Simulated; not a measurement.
# VS2: moment against volume

Aim: scale the cell of VS2 and follow its moments, with and without spin polarisation. The runs shown use LAPW and crystal datasets. Companion runs by PAW are cited. Its runs: free moments (LAPW); volume scaled by 0.8 (LAPW); volume scaled by 0.85 (LAPW and crystal datasets); volume scaled by 0.85, no spin polarisation (LAPW); volume scaled by 1.18 (LAPW and crystal datasets).

Program: an electronic-structure code. Level of theory: DFT PBE, with the methods named in each step. These are calculated values, not measurements.

### 1 The structure to begin with

The structure is trigonal, space group P-3m1 (No. 164). The conventional cell has a = 3.270 Å, b = 3.270 Å, c = 5.933 Å, α = 90.00°, β = 90.00°, γ = 120.00°. Around V (site symmetry -3m) lie 6 S at 2.36 Å. S (site symmetry 3m) has 3 V at 2.36 Å as nearest neighbours.

Structure file:

```xyz
3
Lattice="3.2697 0.0000 0.0000 -1.6348 2.8316 0.0000 0.0000 0.0000 5.9331" Properties=species:S:1:pos:R:3 pbc="T T T"
V     0.0000    0.0000    0.0000
S     1.6348    0.9439    4.5128
S     0.0000    1.8877    1.4202
```

Atoms are numbered in the order of the input: V1, S2, S3.

### 2 Free moments, LAPW

Input file input.yaml:

```yaml
crystal:
  lattice:
    - [3.2696652275, 0.0, 0.0]
    - [-1.6348326138, 2.8316131489, 0.0]
    - [0.0, 0.0, 5.93307177]
  atoms:
    - { symbol: V, position: [0.0, 0.0, 0.0], spin: -2.0 }
    - { symbol: S, position: [0.6666666667, 0.3333333333, 0.76062333] }
    - { symbol: S, position: [0.3333333333, 0.6666666667, 0.23937667] }
magnetization:
  spin_polarized: true
kpoints:
  mp_grid: { grid: [9, 9, 5] }
scf:
  occupations: { method: fermi_dirac, width: 0.05 }
  lower_state_search: "off"
hamiltonian:
  xc: pbe
  pseudopotentials: { kind: all_electron, lapw: { basis_error: 0.001 } }
output:
  forces: true
  stress: true
  eigenvalues: false
  populations: true
```

Command:

```console
$ dft run input.yaml --threads 2 --pin off --max-ram 6144MiB --backend cpu --events-out ev --progress --plain --runs-dir out
```

What it wrote, cut to the lines that bear on the results:

```text
settings of this run that can trade accuracy for cost: output.eigenvalues: false. Do not mix this run's numbers with those of runs without the same settings; the input reference describes each key
V: projections on atomic orbitals take those of the free atom 1s2 2s2 2p6 3s2 3p6 3d3 4s2, of charge +0.00 (hamiltonian.pseudopotentials.projection_atoms)
S: projections on atomic orbitals take those of the free atom 1s2 2s2 2p6 3s2 3p4, of charge +0.00 (hamiltonian.pseudopotentials.projection_atoms)
[...]
  atom   1  V      0.00000000     0.00000000     0.00000000
  atom   2  S     -0.00000000     0.00000000    -0.15759087
  atom   3  S      0.00000000    -0.00000000     0.15759087
[...]
--- Stress (GPa, compression-positive) ---
       -2.193013      -0.000000      -0.000000
       -0.000000      -2.193013       0.000000
       -0.000000       0.000000       2.287729
  P = ⅓ Tr σ = -0.6994 GPa (-6.994 kbar)
--- Löwdin populations: 3 sites ---
  site symbol       q [e]    m [muB]
     0      V     22.2965    -0.8158
     1      S     16.2604     0.0575
     2      S     16.2604     0.0575
  spilling = 0.003322 (of n_electrons = 55.000000)
settings of this run that can trade accuracy for cost: output.eigenvalues: false. Do not mix this run's numbers with those of runs without the same settings; the input reference describes each key
```

It took 28 s on 2 threads of Arm Neoverse V1, shared host; peak memory 0.51 GiB.

In short: total moment -0.71 μB; site moments V1 -0.73, S2 0.03, S3 0.03 μB; pressure -0.70 GPa.

### 3 Volume scaled by 0.8, LAPW

input.yaml, as its differences from that of step 2:

```diff
@@ -2,5 +2,5 @@
   lattice:
-    - [3.2696652275, 0.0, 0.0]
-    - [-1.6348326138, 2.8316131489, 0.0]
-    - [0.0, 0.0, 5.93307177]
+    - [3.0352883219, 0.0, 0.0]
+    - [-1.517644161, 2.6286367946, 0.0]
+    - [0.0, 0.0, 5.5077759353]
   atoms:
```

Command:

```console
$ dft run input.yaml --threads 2 --pin off --max-ram 6144MiB --backend cpu --events-out ev --progress --plain --runs-dir out
```

What it wrote, cut to the lines that bear on the results:

```text
settings of this run that can trade accuracy for cost: output.eigenvalues: false. Do not mix this run's numbers with those of runs without the same settings; the input reference describes each key
V: projections on atomic orbitals take those of the free atom 1s2 2s2 2p6 3s2 3p6 3d3 4s2, of charge +0.00 (hamiltonian.pseudopotentials.projection_atoms)
S: projections on atomic orbitals take those of the free atom 1s2 2s2 2p6 3s2 3p4, of charge +0.00 (hamiltonian.pseudopotentials.projection_atoms)
[...]
WARN: the starting moments were not kept: the SCF closed with an absolute magnetisation of 4.6e-6 μB, where they sum to 2 μB in size (1 site). That is at most 0.1 of that sum. Measured as dr2_m measures the in/out step, that magnetisation stands 3.5e-12 eV from none, at or under the [...]
--- Stress (GPa, compression-positive) ---
       30.385679      -0.000000       0.000000
       -0.000000      30.385679       0.000000
        0.000000       0.000000      40.063601
  P = ⅓ Tr σ = 33.6117 GPa (336.117 kbar)
--- Löwdin populations: 3 sites ---
  site symbol       q [e]    m [muB]
     0      V     22.5374    -0.0000
     1      S     16.1184     0.0000
     2      S     16.1184     0.0000
  spilling = 0.004105 (of n_electrons = 55.000000)
settings of this run that can trade accuracy for cost: output.eigenvalues: false. Do not mix this run's numbers with those of runs without the same settings; the input reference describes each key
```

It took 32 s on 2 threads of Arm Neoverse V1, shared host; peak memory 0.51 GiB.

Result: total moment 0.00 μB; site moments V1 0.00, S2 0.00, S3 0.00 μB; pressure 33.61 GPa.

### 4 Volume scaled by 0.85, LAPW

input.yaml, as its differences from that of step 3:

```diff
@@ -2,5 +2,5 @@
   lattice:
-    - [3.0352883219, 0.0, 0.0]
-    - [-1.517644161, 2.6286367946, 0.0]
-    - [0.0, 0.0, 5.5077759353]
+    - [3.0972500163, 0.0, 0.0]
+    - [-1.5486250081, 2.682297196, 0.0]
+    - [0.0, 0.0, 5.6202104367]
   atoms:
```

Command:

```console
$ dft run input.yaml --threads 2 --pin off --max-ram 6144MiB --backend cpu --events-out ev --progress --plain --runs-dir out
```

What it wrote, cut to the lines that bear on the results:

```text
settings of this run that can trade accuracy for cost: output.eigenvalues: false. Do not mix this run's numbers with those of runs without the same settings; the input reference describes each key
V: projections on atomic orbitals take those of the free atom 1s2 2s2 2p6 3s2 3p6 3d3 4s2, of charge +0.00 (hamiltonian.pseudopotentials.projection_atoms)
S: projections on atomic orbitals take those of the free atom 1s2 2s2 2p6 3s2 3p4, of charge +0.00 (hamiltonian.pseudopotentials.projection_atoms)
[...]
WARN: the starting moments were not kept: the SCF closed with an absolute magnetisation of 6.3e-6 μB, where they sum to 2 μB in size (1 site). That is at most 0.1 of that sum. Measured as dr2_m measures the in/out step, that magnetisation stands 7.0e-12 eV from none, at or under the [...]
--- Stress (GPa, compression-positive) ---
       18.134720      -0.000000       0.000000
       -0.000000      18.134720       0.000000
        0.000000       0.000000      26.699656
  P = ⅓ Tr σ = 20.9897 GPa (209.897 kbar)
--- Löwdin populations: 3 sites ---
  site symbol       q [e]    m [muB]
     0      V     22.4684    -0.0000
     1      S     16.1593     0.0000
     2      S     16.1593     0.0000
  spilling = 0.003874 (of n_electrons = 55.000000)
settings of this run that can trade accuracy for cost: output.eigenvalues: false. Do not mix this run's numbers with those of runs without the same settings; the input reference describes each key
```

Run time: 33 s. Hardware: 2 threads of Arm Neoverse V1, shared host; peak memory 0.51 GiB.

Result: total moment 0.00 μB; site moments V1 0.00, S2 0.00, S3 0.00 μB; pressure 20.99 GPa.

### 5 Volume scaled by 0.85, crystal datasets

input.yaml, as its differences from that of step 4:

```diff
@@ -18,3 +18,3 @@
   xc: pbe
-  pseudopotentials: { kind: all_electron, lapw: { basis_error: 0.001 } }
+  pseudopotentials: { kind: all_electron, datasets: crystal }
 output:
@@ -23,2 +23 @@
   eigenvalues: false
-  populations: true
```

Command:

```console
$ dft run input.yaml --threads 2 --pin off --max-ram 6144MiB --backend cpu --events-out ev --progress --plain --runs-dir out
```

What it wrote, cut to the lines that bear on the results:

```text
settings of this run that can trade accuracy for cost: output.eigenvalues: false. Do not mix this run's numbers with those of runs without the same settings; the input reference describes each key
[...]
band count auto-derived: 19 (N_el = 25.0; filled up to band 13; 18 by the electrons, moments and atoms)
[...]
Pseudopotentials: kind: all_electron
Pseudopotential: V, paw, valence charge 13, recommended cutoff 320 eV (normal), Koelling and Harmon's equation, gaussian nucleus
[...]
WARN: the starting moments were not kept: the SCF closed with an absolute magnetisation of 1.9e-4 μB, where they sum to 2 μB in size (1 site). That is at most 0.1 of that sum. Measured as dr2_m measures the in/out step, that magnetisation stands 9.0e-9 eV from none, at or under the [...]
--- Forces (eV/Å), atoms counted from 1 ---
  atom   1  V      0.00000000     0.00000000     0.00000000
  atom   2  S     -0.00000000    -0.00000000    -2.63774252
  atom   3  S      0.00000000     0.00000000     2.63774252
[...]
--- Stress (GPa, compression-positive) ---
       18.128757      -0.000000       0.000000
       -0.000000      18.128757       0.000000
        0.000000       0.000000      26.694554
  P = ⅓ Tr σ = 20.9840 GPa (209.840 kbar)
settings of this run that can trade accuracy for cost: output.eigenvalues: false. Do not mix this run's numbers with those of runs without the same settings; the input reference describes each key
```

It took 14 s on 2 threads of Arm Neoverse V1, shared host; peak memory 0.65 GiB.

In short: total moment 0.00 μB; site moments V1 0.00, S2 0.00, S3 0.00 μB; pressure 20.98 GPa.

### 6 Volume scaled by 0.85, no spin polarisation, LAPW

Input file input.yaml:

```yaml
crystal:
  lattice:
    - [3.0972500163, 0.0, 0.0]
    - [-1.5486250081, 2.682297196, 0.0]
    - [0.0, 0.0, 5.6202104367]
  atoms:
    - { symbol: V, position: [0.0, 0.0, 0.0] }
    - { symbol: S, position: [0.6666666667, 0.3333333333, 0.76062333] }
    - { symbol: S, position: [0.3333333333, 0.6666666667, 0.23937667] }
kpoints:
  mp_grid: { grid: [9, 9, 5] }
scf:
  occupations: { method: fermi_dirac, width: 0.05 }
  lower_state_search: "off"
hamiltonian:
  xc: pbe
  pseudopotentials: { kind: all_electron, lapw: { basis_error: 0.001 } }
output:
  forces: true
  stress: true
  eigenvalues: false
```

Command:

```console
$ dft run input.yaml --threads 2 --pin off --max-ram 6144MiB --backend cpu --events-out ev --progress --plain --runs-dir out
```

What it wrote, cut to the lines that bear on the results:

```text
settings of this run that can trade accuracy for cost: output.eigenvalues: false. Do not mix this run's numbers with those of runs without the same settings; the input reference describes each key
LAPW: plane waves up to 8.880 Å⁻¹, error target 1.0e-3 eV per atom; small_component_spin mean_spin; S in spheres of 1.012 Å, 14 of its electrons in bands, Dirac shells []; V in spheres of 1.226 Å, 13 of its electrons in bands, Dirac shells []
[...]
  atom   2  S     -0.00000000    -0.00000000    -2.63759665
  atom   3  S      0.00000000     0.00000000     2.63759665
[...]
--- Stress (GPa, compression-positive) ---
       18.135223      -0.000000       0.000000
       -0.000000      18.135223       0.000000
        0.000000       0.000000      26.700290
  P = ⅓ Tr σ = 20.9902 GPa (209.902 kbar)
settings of this run that can trade accuracy for cost: output.eigenvalues: false. Do not mix this run's numbers with those of runs without the same settings; the input reference describes each key
```

Run time: 7.5 s. Hardware: 2 threads of Arm Neoverse V1, shared host; peak memory 0.38 GiB.

Read from it: pressure 20.99 GPa.

### 7 Volume scaled by 1.18, LAPW

Input file input.yaml:

```yaml
crystal:
  lattice:
    - [3.4551265418, 0.0, 0.0]
    - [-1.7275632709, 2.9922273585, 0.0]
    - [0.0, 0.0, 6.2696063115]
  atoms:
    - { symbol: V, position: [0.0, 0.0, 0.0], spin: -2.0 }
    - { symbol: S, position: [0.6666666667, 0.3333333333, 0.76062333] }
    - { symbol: S, position: [0.3333333333, 0.6666666667, 0.23937667] }
magnetization:
  spin_polarized: true
kpoints:
  mp_grid: { grid: [9, 9, 5] }
scf:
  occupations: { method: fermi_dirac, width: 0.05 }
  lower_state_search: "off"
hamiltonian:
  xc: pbe
  pseudopotentials: { kind: all_electron, lapw: { basis_error: 0.001 } }
output:
  forces: true
  stress: true
  eigenvalues: false
  populations: true
```

Command:

```console
$ dft run input.yaml --threads 2 --pin off --max-ram 6144MiB --backend cpu --events-out ev --progress --plain --runs-dir out
```

What it wrote:

```text
settings of this run that can trade accuracy for cost: output.eigenvalues: false. Do not mix this run's numbers with those of runs without the same settings; the input reference describes each key
V: projections on atomic orbitals take those of the free atom 1s2 2s2 2p6 3s2 3p6 3d3 4s2, of charge +0.00 (hamiltonian.pseudopotentials.projection_atoms)
S: projections on atomic orbitals take those of the free atom 1s2 2s2 2p6 3s2 3p4, of charge +0.00 (hamiltonian.pseudopotentials.projection_atoms)
LAPW: plane waves up to 7.818 Å⁻¹, error target 1.0e-3 eV per atom; small_component_spin mean_spin; S in spheres of 1.126 Å, 14 of its electrons in bands, Dirac shells []; V in spheres of 1.370 Å, 13 of its electrons in bands, Dirac shells []
Engine: dft
[... 1 set-up line as earlier in the session ...]
Pseudopotential: V, LAPW, valence charge 13, Koelling and Harmon's equation, gaussian nucleus
Pseudopotential: S, LAPW, valence charge 14, Koelling and Harmon's equation, gaussian nucleus
Functional definition: PBE
  parameter kappa = 0.804
  parameter beta = 0.06672455060314922
  exchange = pbe_x(kappa = kappa, mu = beta*pi^2/3)
  correlation = pbe_c(beta = beta)
Crystal: 3 atoms, lattice volume = 64.818 Å³
Basis set: ecut = 232.88469143657943 eV, 513 PW (Γ), exchange–correlation at level 2
Bands: 26, of which v1, the nominal top of the filled ones, is band 21 counted from 1 (20 counted from 0)
Symmetry: 12 space group operations
Space group: P-3m1 (ITA 164), of the structure as read, at distance tolerance 4.0e-5 Å
Magnetic group: BNS 164.85 (UNI 1315), of the structure as read, at distance tolerance 4.0e-5 Å
k-points: 50 of 405
Non-local potential: V, projectors of the file, none
Non-local potential: S, projectors of the file, none
Initial density: superposition of atomic densities (chi_scale 0.1, normalization cell, long waves kept (reshape's long-wave potential 0.12 eV rms))
Starting moments: Σ|m| = 2 μB on 1 of 3 sites
Initial wavefunctions: plane waves of lowest kinetic energy (no species holds an atomic orbital)
Functional: x = pbe(κ = 0.804, μ = 0.2195149727645171), c = pbe(β = 0.06672455060314922)
iter 1 solved again at ethr=3.23e-3 eV; its pass at ethr=1.00e-1 eV (dr2=1.32e0 eV) is discarded
SCF iter   1: F=—  HF=-47559.977223 eV  |F-HF|=—  |Δ(HF+E_count)|=         —  Δρ=2.65e-2 (↑2.03e-2 ↓2.65e-2)  dr2=1.32e0  dr2_m=1.04e-1  M=-1.000 μB ∫|m|=1.470 μB  β_m=0.30  ethr=3.23e-3  ⟨swp⟩=2.0  Hψ=18471  notcnv=0
preconditioner: auto → Kerker (q_TF=auto, 2.528 Å⁻¹)  [metal: Δε(μ)=0.002 eV  Ē_g=7.828 eV  σ=0.050 eV  W_gap=0.01  n_scr=22 (ndim 8)  ℏωp=19.0 eV  f_vac=0.092  D(μ)=1.22/eV (n_scr^D=2)]
spin=Collinear: Kerker preconditioning applied to the charge; magnetization (m = ρ↑ − ρ↓) channel mixes plain (no charge-response kernel on spin).
SCF iter   2: F=—  HF=-47560.059384 eV  |F-HF|=—  |Δ(HF+E_count)|=   8.22e-2  Δρ=2.34e-2 (↑1.92e-2 ↓2.34e-2)  dr2=4.20e0  dr2_m=2.03e-2  M=-1.279 μB ∫|m|=2.096 μB  β_m=1.00  ethr=3.23e-3  ⟨swp⟩=2.8  Hψ=7916  notcnv=0
SCF iter   3: F=—  HF=-47559.651925 eV  |F-HF|=—  |Δ(HF+E_count)|=   4.07e-1  Δρ=1.06e-2 (↑1.01e-2 ↓1.06e-2)  dr2=4.11e-1  dr2_m=1.71e-2  M=-1.012 μB ∫|m|=1.835 μB  β_m=0.30  ethr=3.23e-3  ⟨swp⟩=2.1  Hψ=7033  notcnv=0
SCF iter   4: F=—  HF=-47559.657560 eV  |F-HF|=—  |Δ(HF+E_count)|=   5.63e-3  Δρ=8.68e-3 (↑8.68e-3 ↓7.31e-3)  dr2=5.82e-1  dr2_m=1.77e-3  M=-1.068 μB ∫|m|=2.015 μB  β_m=1.00  ethr=1.00e-3  ⟨swp⟩=3.0  Hψ=7858  notcnv=0
iter 5 solved again at ethr=8.81e-5 eV; its pass at ethr=1.00e-3 eV (dr2=3.61e-2 eV) is discarded
SCF iter   5: F=—  HF=-47559.578239 eV  |F-HF|=—  |Δ(HF+E_count)|=   7.93e-2  Δρ=4.50e-3 (↑2.98e-3 ↓4.50e-3)  dr2=3.61e-2  dr2_m=5.07e-3  M=-1.005 μB ∫|m|=1.815 μB  β_m=0.30  ethr=8.81e-5  ⟨swp⟩=2.0  Hψ=12545  notcnv=0
SCF iter   6: F=—  HF=-47559.578180 eV  |F-HF|=—  |Δ(HF+E_count)|=         —  Δρ=3.44e-3 (↑2.06e-3 ↓3.44e-3)  dr2=9.55e-3  dr2_m=3.50e-3  M=-1.005 μB ∫|m|=1.788 μB  β_m=0.30  ethr=8.81e-5  ⟨swp⟩=2.1  Hψ=7583  notcnv=0
the basis was enlarged: its passes take 5.3 MiB over the memory plan, 2 of 2 planned eigensolver slots
SCF iter   7: F=—  HF=-47559.582696 eV  |F-HF|=—  |Δ(HF+E_count)|=   4.52e-3  Δρ=3.81e-3 (↑1.31e-3 ↓3.81e-3)  dr2=1.56e-2  dr2_m=2.84e-3  M=-1.002 μB ∫|m|=1.749 μB  β_m=0.30  ethr=2.33e-5  ⟨swp⟩=2.0  Hψ=7251  notcnv=0
Mixer restart at iter 7: flushing history
spin-set hold released at iteration 7 (site moments contracting): the magnetisation degrees of freedom join the quasi-Newton model from the next iteration; the mixer history was flushed
SCF iter   8: F=—  HF=-47559.587706 eV  |F-HF|=—  |Δ(HF+E_count)|=   5.01e-3  Δρ=3.05e-3 (↑3.05e-3 ↓1.59e-3)  dr2=4.36e-2  dr2_m=3.96e-4  M=-1.028 μB ∫|m|=1.794 μB  β_m=0.27  ethr=2.33e-5  ⟨swp⟩=2.7  Hψ=7706  notcnv=0
SCF iter   9: F=—  HF=-47559.583331 eV  |F-HF|=—  |Δ(HF+E_count)|=   4.37e-3  Δρ=2.54e-3 (↑1.06e-3 ↓2.54e-3)  dr2=5.87e-3  dr2_m=1.44e-3  M=-1.004 μB ∫|m|=1.735 μB  β_m=0.20  ethr=2.33e-5  ⟨swp⟩=2.3  Hψ=7372  notcnv=0
SCF iter  10: F=—  HF=-47559.584123 eV  |F-HF|=—  |Δ(HF+E_count)|=   7.92e-4  Δρ=1.41e-3 (↑9.90e-4 ↓1.41e-3)  dr2=2.06e-3  dr2_m=6.48e-4  M=-1.006 μB ∫|m|=1.725 μB  β_m=0.43  ethr=1.43e-5  ⟨swp⟩=2.0  Hψ=7246  notcnv=0
SCF iter  11: F=—  HF=-47559.586563 eV  |F-HF|=—  |Δ(HF+E_count)|=   2.44e-3  Δρ=4.07e-4 (↑4.07e-4 ↓2.76e-4)  dr2=1.07e-3  dr2_m=3.35e-5  M=-1.008 μB ∫|m|=1.679 μB  β_m=0.51  ethr=5.03e-6  ⟨swp⟩=3.0  Hψ=7758  notcnv=0
SCF iter  12: F=—  HF=-47559.586825 eV  |F-HF|=—  |Δ(HF+E_count)|=   2.62e-4  Δρ=1.50e-4 (↑1.50e-4 ↓1.48e-4)  dr2=3.67e-4  dr2_m=1.20e-6  M=-1.007 μB ∫|m|=1.660 μB  β_m=0.57  ethr=2.61e-6  ⟨swp⟩=2.5  Hψ=7305  notcnv=0
SCF iter  13: F=—  HF=-47559.586843 eV  |F-HF|=—  |Δ(HF+E_count)|=   1.76e-5  Δρ=5.73e-5 (↑5.73e-5 ↓4.71e-5)  dr2=1.39e-5  dr2_m=8.85e-7  M=-1.007 μB ∫|m|=1.651 μB  β_m=0.79  ethr=8.96e-7  ⟨swp⟩=3.0  Hψ=7486  notcnv=0
SCF iter  14: F=—  HF=-47559.586847 eV  |F-HF|=—  |Δ(HF+E_count)|=   4.60e-6  Δρ=2.77e-5 (↑1.73e-5 ↓2.77e-5)  dr2=4.54e-6  dr2_m=8.94e-8  M=-1.007 μB ∫|m|=1.653 μB  β_m=0.89  ethr=3.39e-8  ⟨swp⟩=3.0  Hψ=7450  notcnv=0
SCF iter  15: F=—  HF=-47559.586849 eV  |F-HF|=—  |Δ(HF+E_count)|=   1.60e-6  Δρ=2.06e-5 (↑1.03e-5 ↓2.06e-5)  dr2=1.79e-6  dr2_m=1.93e-8  M=-1.007 μB ∫|m|=1.654 μB  β_m=0.95  ethr=1.11e-8  ⟨swp⟩=3.0  Hψ=7574  notcnv=0
SCF iter  16: F=-47559.586849 eV  HF=-47559.586849 eV  |F-HF|=1.24e-8  |Δ(HF+E_count)|=   2.19e-7  Δρ=1.88e-6 (↑1.23e-6 ↓1.88e-6)  dr2=6.97e-9  dr2_m=4.40e-10  M=-1.007 μB ∫|m|=1.654 μB  ethr=4.36e-9  ⟨swp⟩=2.0  Hψ=7250  notcnv=0
SCF 1 converged in 16 iterations: F = -47559.586849 eV  dr2 = 6.97e-9
SCF converged after 16 iterations
Magnetization: -1.0070 μB (19.9965 up, 21.0035 down)
Absolute magnetization: 1.6539 μB (∫|ρ↑−ρ↓|)
Spin contamination: 0.1207 ħ² per cell (⟨S²⟩ above its minimum at these occupations)
Per-site moments (μB) at R_I (Å): [(-1.2407528831818055, 1.3699895836979439), (0.12876787501801878, 1.1263462711226124), (0.12876787501801878, 1.1263462711226124)]
Free energy (F): -47559.586849 eV
Harris-Foulkes:  -47559.586849 eV  (|F-HF|=1.24e-8)
Internal energy: -47559.575552 eV  (E = F + TS)
E sigma→0 (E₀):  -47559.581200 eV
Entropy (-TS):   -0.011297 eV (-3.766 meV/atom)
Fermi energy:    6.681877 eV
--- Per-component energies (eV) ---
  E_band       = -2792.123271
  E_kinetic    = 47915.012157
  E_xc         = -2627.977851
  E_electrostatic = -92846.609857  (all electrons and nuclei)
  E_smearing   = -0.011297  (= −TS)
  E_closure    = 0.000000  (closes the sum)
  E_atoms      = -47540.848454  (free atoms, spherical and without spin; not in F)
  Σ components = -47559.586849   (vs F -47559.586849, Δ=0.00e0)
  Basis errors (estimates in eV, not in F): energy 4.6e-4 per atom: plane waves 4.2e-4 (2.4e-4 summed), levels above the bands 2.3e-50, relativity 1.1e-7, radial functions 4.7e-5, core shells 2.1e-8; eigenvalues (radial functions only) 1.8e-6; not estimated: angular momenta, meshes, grids; target (lapw.basis_error) 1.0e-3; muffin-tin radii S 1.126 Å, V 1.370 Å
--- Forces (eV/Å), atoms counted from 1 ---
  atom   1  V      0.00000000    -0.00000000     0.00000000
  atom   2  S      0.00000000     0.00000000     1.47035078
  atom   3  S     -0.00000000    -0.00000000    -1.47035078
  max |Σ_I F_I| component: 1.45e-30 eV/Å
--- Stress (GPa, compression-positive) ---
      -11.721404       0.000000      -0.000000
        0.000000     -11.721404      -0.000000
       -0.000000      -0.000000     -10.705356
  P = ⅓ Tr σ = -11.3827 GPa (-113.827 kbar)
--- Löwdin populations: 3 sites ---
  site symbol       q [e]    m [muB]
     0      V     22.1565    -1.3748
     1      S     16.3408     0.1907
     2      S     16.3408     0.1907
  spilling = 0.002945 (of n_electrons = 55.000000)
settings of this run that can trade accuracy for cost: output.eigenvalues: false. Do not mix this run's numbers with those of runs without the same settings; the input reference describes each key
```

It took 24 s on 2 threads of Arm Neoverse V1, shared host; peak memory 0.5 GiB.

Result: total moment -1.01 μB; site moments V1 -1.24, S2 0.13, S3 0.13 μB; pressure -11.38 GPa.

[end of part 1 of 2]
